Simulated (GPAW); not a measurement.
TlCl:

```xyz
2
Lattice="3.8340 0.0000 0.0000 0.0000 3.8340 0.0000 0.0000 0.0000 3.8340" Properties=species:S:1:pos:R:3 pbc="T T T"
Tl    0.0000    0.0000    0.0000
Cl    1.9170    1.9170    1.9170
```

Program: GPAW 26.7.0. Alike in all runs: task band structure; cell as given; k mesh 6 × 6 × 6; cutoff (eV) 600; smearing fermi-dirac 0.05 eV.

Order these runs on this cell by their band gap on the k mesh, lowest first.
A. level PW91; potentials or basis PAW data sets generated in the run's folder for this functional, pw; spin SOC, no magnetisation; band points 60; spin axis theta (degrees) 0; spin axis phi (degrees) 0
B. level LDA; potentials or basis PAW data sets generated in the run's folder for this functional, pw; spin off; band points 100
C. level M06-L; potentials or basis GPAW PAW data sets (gpaw-data 1.2.1), pw; spin SOC, no magnetisation; band points 100; spin axis theta (degrees) 0; spin axis phi (degrees) 0

A (1.41 eV), C (1.64 eV), B (1.82 eV).

Caveats: spin-orbit coupling was added after a scalar SCF, so levels and gaps hold it while energy, forces, pressure and moments don't (some runs); this program's spin-orbit splittings come out too wide for heavy elements (some runs); spin-orbit coupling is left out, which as a rule narrows the gap of such compounds by several tenths of an eV (some runs).

A k mesh can miss the band edges.

Wall-clock times with 2 atoms in the input: PW91 band structure, 49 s; LDA band structure, 66 s; M06-L band structure, 3.8 min. They ran on one thread of Arm Neoverse V1. This isn't a like-for-like benchmark. The hosts were shared with other jobs, which can slow a run.
